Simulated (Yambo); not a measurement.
# TaS2 (P-3m1) in Yambo: further runs, part 3 of 3

Yambo 5.3.0.

### Step 5. GW quasiparticle levels, PBE

The input, gw3.in:

```
gw0
dyson
el_el_corr
rim_cut
HF_and_locXC
ppa
em1d
RandQpts= 1000000
RandGvec= 50 RL
EXXRLvcs= 58 Ry
VXCRLvcs= 58 Ry
Chimod= "HARTREE"
% BndsRnXp
 1 | 73 |
%
NGsBlkXp= 12 Ry
% LongDrXp
 1 | 1 | 1 |
%
PPAPntXp= 27.21138 eV
% GbndRnge
 1 | 73 |
%
GTermKind= "BG"
DysSolver= "n"
ExtendOut
% QPkrange
 1 | 6 | 10 | 17 |
%
```

The input, scf.in:

```
&CONTROL
  calculation = 'scf'
  prefix = 'pwscf'
  outdir = './tmp'
  pseudo_dir = './pseudo'
/
&SYSTEM
  ibrav = 0
  nat = 3
  ntyp = 2
  ecutwfc = 58
  nbnd = 19
  occupations = 'smearing'
  smearing = 'fd'
  degauss = 0.00367493
  force_symmorphic = .true.
/
&ELECTRONS
  conv_thr = 6d-10
  electron_maxstep = 120
  mixing_beta = 0.5
/
ATOMIC_SPECIES
Ta   180.9479 Ta.upf
S     32.0600 S.upf
CELL_PARAMETERS angstrom
   3.3500000000    0.0000000000    0.0000000000
  -1.6750000000    2.9011851027    0.0000000000
   0.0000000000    0.0000000000    5.8600000000
ATOMIC_POSITIONS crystal
Ta     0.0000000000    0.0000000000    0.0000000000
S      0.6666666667    0.3333333333    0.7500000000
S      0.3333333333    0.6666666667    0.2500000000
K_POINTS automatic
12 12 6 0 0 0
```

The input, nscf.in:

```
&CONTROL
  calculation = 'nscf'
  prefix = 'pwscf'
  outdir = './tmp'
  pseudo_dir = './pseudo'
/
&SYSTEM
  ibrav = 0
  nat = 3
  ntyp = 2
  ecutwfc = 58
  nbnd = 73
  occupations = 'smearing'
  smearing = 'fd'
  degauss = 0.00367493
  force_symmorphic = .true.
/
&ELECTRONS
  conv_thr = 1d-08
  diago_full_acc = .true.
  diago_thr_init = 1d-06
/
ATOMIC_SPECIES
Ta   180.9479 Ta.upf
S     32.0600 S.upf
CELL_PARAMETERS angstrom
   3.3500000000    0.0000000000    0.0000000000
  -1.6750000000    2.9011851027    0.0000000000
   0.0000000000    0.0000000000    5.8600000000
ATOMIC_POSITIONS crystal
Ta     0.0000000000    0.0000000000    0.0000000000
S      0.6666666667    0.3333333333    0.7500000000
S      0.3333333333    0.6666666667    0.2500000000
K_POINTS automatic
3 3 2 0 0 0
```

The input, gw3_1.in:

```
gw0
dyson
el_el_corr
rim_cut
HF_and_locXC
ppa
em1d
RandQpts= 1000000
RandGvec= 50 RL
EXXRLvcs= 58 Ry
VXCRLvcs= 58 Ry
Chimod= "HARTREE"
% BndsRnXp
 1 | 73 |
%
NGsBlkXp= 12 Ry
% LongDrXp
 1 | 1 | 1 |
%
PPAPntXp= 27.21138 eV
% GbndRnge
 1 | 73 |
%
GTermKind= "BG"
DysSolver= "n"
ExtendOut
% QPkrange
 1 | 6 | 10 | 17 |
%
GfnQPdb= "E < gw3/ndb.QP"
```

The input, gw3_2.in:

```
gw0
dyson
el_el_corr
rim_cut
HF_and_locXC
ppa
em1d
RandQpts= 1000000
RandGvec= 50 RL
EXXRLvcs= 58 Ry
VXCRLvcs= 58 Ry
Chimod= "HARTREE"
% BndsRnXp
 1 | 73 |
%
NGsBlkXp= 12 Ry
% LongDrXp
 1 | 1 | 1 |
%
PPAPntXp= 27.21138 eV
% GbndRnge
 1 | 73 |
%
GTermKind= "BG"
DysSolver= "n"
ExtendOut
% QPkrange
 1 | 6 | 10 | 17 |
%
GfnQPdb= "E < gw3_1/ndb.QP"
```

Potentials or basis: PseudoDojo 0.4.1 SR PBE standard.

The run is started by

```bash
OMP_NUM_THREADS=1 pw.x -in scf.in > scf.out
OMP_NUM_THREADS=1 pw.x -in nscf.in > nscf.out
cd tmp/pwscf.save; p2y; mv SAVE ../..; cd ../..
OMP_NUM_THREADS=1 yambo
mkdir -p gw3; ln -s $PWD/g0w00/ndb.RIM gw3/
OMP_NUM_THREADS=1 yambo -F gw3.in -J gw3 -C gw3_out
mkdir -p gw3_1; ln -s $PWD/gw3/ndb.pp* gw3_1/
mkdir -p gw3_1; ln -s $PWD/g0w00/ndb.RIM gw3_1/
OMP_NUM_THREADS=1 yambo -F gw3_1.in -J gw3_1 -C gw3_1_out
# levels in gw3_1/ndb.QP reset to Eo + Z (Sx + Sc(Eo) - Vxc - shift), the shift holding the valence top or Fermi level at zero
mkdir -p gw3_2; ln -s $PWD/gw3/ndb.pp* gw3_2/
mkdir -p gw3_2; ln -s $PWD/g0w00/ndb.RIM gw3_2/
OMP_NUM_THREADS=1 yambo -F gw3_2.in -J gw3_2 -C gw3_2_out
# levels in gw3_2/ndb.QP reset to Eo + Z (Sx + Sc(Eo) - Vxc - shift), the shift holding the valence top or Fermi level at zero
```

Yambo's report:

```text
[... sections 02.01 to 02.04 as in the set-up run ...]

  [02.05] Energies & Occupations
  ==============================

  [X] === General ===
  [X] Electronic Temperature                        :  0.258606E-1   300.100    [eV K]
  [X] Bosonic    Temperature                        :  0.258606E-1   300.100    [eV K]
  [X] Finite Temperature mode                       : yes
  [X] El. density                                   :  0.43896E+24 [cm-3]
  [X] Fermi Level                                   :  10.01987 [eV]

  [X] === Gaps and Widths ===
  [X] Conduction Band Min                           :  10.01987 [eV]
  [X] Valence Band Max                              :  10.01987 [eV]
  [X] Filled Bands                                  :  10
  [X] Metallic Bands                                :  11  13
  [X] Empty Bands                                   :   14   73

  [X] === Metallic Characters ===
  [X] N of el / N of met el                         :  25.00000   4.49953
  [X] Average metallic occ.                         :  0.374961

  [WARNING] [X] Metallic system

 [03] Transferred momenta grid and indexing
[... 314 lines left out ...]
   B=15 Eo=  2.11 E=  2.31 E-Eo=  0.20 Re(Z)=0.78 Im(Z)=-0.199772E-2 nlXC= -9.32006 lXC= -14.1208 So= -4.54607
   B=16 Eo=  5.72 E=  6.13 E-Eo=  0.40 Re(Z)=0.77 Im(Z)=-0.115602E-1 nlXC= -9.29181 lXC= -15.1357 So= -5.32454
   B=17 Eo=  5.72 E=  6.12 E-Eo=  0.40 Re(Z)=0.78 Im(Z)=-0.124265E-1 nlXC= -9.29181 lXC= -15.1357 So= -5.32911

  [WR./gw3//ndb.QP]---------------------------------------------------------------
   Lattice constants                                :   6.33058   5.48245  11.07380
   Coulomb cutoff potential                         : none
   Electronic Temperature                           :  300.1000 [K]
   Bosonic    Temperature                           :  300.1000 [K]
   Green`s function   energies                      : Perdew, Burke & Ernzerhof(X)+Perdew, Burke & Ernzerhof(C)
   wavefunctions                                    : Perdew, Burke & Ernzerhof(X)+Perdew, Burke & Ernzerhof(C)
   PPA    diel. fun.  energies                      : Perdew, Burke & Ernzerhof(X)+Perdew, Burke & Ernzerhof(C)
   wavefunctions                                    : Perdew, Burke & Ernzerhof(X)+Perdew, Burke & Ernzerhof(C)
   QP tot states                                    :   48
   GW solver                                        : Newton
   GW approximation                                 : PPA
   PPA imaginary Energy                             :  27.21138 ev
   RIM G`s                                          :   55
   RIM random pts                                   :  1000000
   dS/dw steps                                      :  2
   dS/dw step                                       :  0.100000 ev
   X G`s                                            :  289 used
   X G`s                                            :  289 disk
   X bands                                          :    1   73
   X poles                                          :  100.0000 o/o
   X e/h E range                                    : -1.000000 -1.000000 ev
   X Hxc Kernel                                     : HARTREE
   X BZ energy Double Grid                          : no
   X Optical Averaged directions                    : none
   Sc/G bands                                       :    1   73
   Sc/G damping                                     :  0.100000 ev
   Sc bands terminator                              : yes
   Sc terminator kind                               : BG
   Sc Terminator pole                               :  40.81708
   Sx RL components                                 :  2913

   QP @ state[ 1 ] K range                          :   1   6
   QP @ state[ 1 ] b range                          :  10  17
   GF energies kind                                 : Perdew, Burke & Ernzerhof(X)+Perdew, Burke & Ernzerhof(C)
   GF WF`s kind                                     : Perdew, Burke & Ernzerhof(X)+Perdew, Burke & Ernzerhof(C)
   Xs energies kind                                 : Perdew, Burke & Ernzerhof(X)+Perdew, Burke & Ernzerhof(C)
   Xs WF`s kind                                     : Perdew, Burke & Ernzerhof(X)+Perdew, Burke & Ernzerhof(C)
```

o-gw3_2.qp:

```text
# GW solver                                       : Newton
# GW approximation                                : PPA
# PPA imaginary Energy                            :   27.2113800    [ev]
[... 77 lines left out ...]
         6                 16                 5.723325           6.243260           0.519935          -15.13569          -9.291801          -5.263162          -5.412452          -7.814755           0.776886           0.001224          -14.34229           45.89307
         6                 17                 5.723325           6.239076           0.515751          -15.13569          -9.291800          -5.267974          -5.415059          -7.762253           0.778051           0.001549          -14.35585           45.84972
#
```

What came out:

```yaml
Band_gap_on_the_k_mesh_mean-field_level: none (metal or under the smearing width)
```

Quasiparticle terms (eV):
| k point | band | Kohn-Sham level | Vxc | Σx | Σc | Z | result |
| --- | --- | --- | --- | --- | --- | --- | --- |
| (0.000, 0.000, 0.000) | 10 | -0.73 | -13.71 | -16.11 | 1.92 | 0.78 | -1.23 |
| (0.000, 0.000, 0.000) | 11 | -0.18 | -14.10 | -16.48 | 1.93 | 0.78 | -0.67 |
| (0.000, 0.000, 0.000) | 12 | -0.18 | -14.10 | -16.48 | 1.93 | 0.78 | -0.67 |
| (0.000, 0.000, 0.000) | 13 | 0.67 | -14.86 | -9.98 | -4.39 | 0.78 | 0.92 |
| (0.000, 0.000, 0.000) | 14 | 0.67 | -14.86 | -9.98 | -4.39 | 0.78 | 0.91 |
| (0.000, 0.000, 0.000) | 15 | 0.92 | -13.81 | -9.25 | -4.26 | 0.78 | 1.02 |
| (0.000, 0.000, 0.000) | 16 | 4.72 | -14.69 | -9.55 | -4.72 | 0.78 | 4.91 |
| (0.000, 0.000, 0.000) | 17 | 4.72 | -14.69 | -9.55 | -4.72 | 0.78 | 4.91 |
| (0.000, 0.000, -0.500) | 10 | -2.94 | -12.26 | -15.52 | 2.60 | 0.77 | -3.59 |
| (0.000, 0.000, -0.500) | 11 | -0.32 | -13.99 | -16.42 | 1.97 | 0.78 | -0.81 |
| (0.000, 0.000, -0.500) | 12 | -0.32 | -13.99 | -16.42 | 1.97 | 0.78 | -0.81 |
| (0.000, 0.000, -0.500) | 13 | 0.64 | -14.80 | -9.99 | -4.35 | 0.78 | 0.87 |
| (0.000, 0.000, -0.500) | 14 | 0.64 | -14.80 | -9.99 | -4.35 | 0.78 | 0.87 |
| (0.000, 0.000, -0.500) | 15 | 1.88 | -14.61 | -9.92 | -4.40 | 0.77 | 1.97 |
| (0.000, 0.000, -0.500) | 16 | 5.14 | -15.17 | -9.81 | -4.90 | 0.78 | 5.36 |
| (0.000, 0.000, -0.500) | 17 | 5.14 | -15.17 | -9.81 | -4.90 | 0.78 | 5.35 |
| (0.000, 0.333, 0.000) | 10 | -3.35 | -14.40 | -17.47 | 2.81 | 0.77 | -3.69 |
| (0.000, 0.333, 0.000) | 11 | -1.96 | -13.22 | -15.94 | 2.26 | 0.78 | -2.46 |
| (0.000, 0.333, 0.000) | 12 | -1.69 | -13.70 | -16.40 | 2.23 | 0.78 | -2.19 |
| (0.000, 0.333, 0.000) | 13 | 0.00 | -13.86 | -12.08 | -1.61 | 0.78 | 0.00 |

Caveat: the k mesh is coarse (spacing up to 0.72 Å⁻¹), so the values aren't converged; the plasmon-pole model is rough for a metal; the screening block or the number of bands is too small for a converged GW gap; the ground state has no gap, which makes the many-body step unreliable; between passes the levels were reset to the linearisation about the Kohn-Sham level, since this version mixes two points of expansion; the levels printed in its table differ; this version prints the column dSc/dw multiplied by 27.2; the terminator is approximate in this version, by hundredths of an eV. The run has no spin-orbit coupling, so splittings on Ta are missing.

### Step 6. Summary

```csv
task,direction of the field or of q to 0,broadening,frequency dependence of W,terminator of the band sum in the self-energy,quasiparticle equation,gap on the mesh (eV)
G0W0 quasiparticle levels,x + y + z,0.1 eV,plasmon pole,Bruneval-Gonze,linearised (Newton),none
Hartree-Fock levels,-,-,-,-,-,none
COHSEX levels,x + y + z,-,-,-,-,-
GW quasiparticle levels,x + y + z,0.1 eV,plasmon pole,Bruneval-Gonze,linearised (Newton),-
```

Alike in all rows: level PBE; potentials or basis PseudoDojo 0.4.1 SR PBE standard; no spin polarisation; cell as given; k mesh 3 × 3 × 2; cutoff (eV) 789; smearing fermi-dirac 0.05 eV; the mesh is coarse, so values aren't converged.

Caveats: all runs use coarse meshes; the ground state has no gap, which makes the many-body step unreliable; the plasmon-pole model is rough for a metal (some runs); the screening block or the number of bands is too small for a converged GW gap (some runs); this version prints the column dSc/dw multiplied by 27.2 (some runs); the terminator is approximate in this version, by hundredths of an eV (some runs); single COHSEX levels of this version can be off by tenths of an eV when symmetry is used (some runs).

Absolute energies hang on the potentials; compare differences alone.

Timing: a run of the Yambo calculation behind this (3 atoms in its input) took 28 min on one thread of Intel Xeon Platinum 8259CL (Skylake/Cascade Lake). The host was shared with other jobs. The ground-state run before it isn't counted.
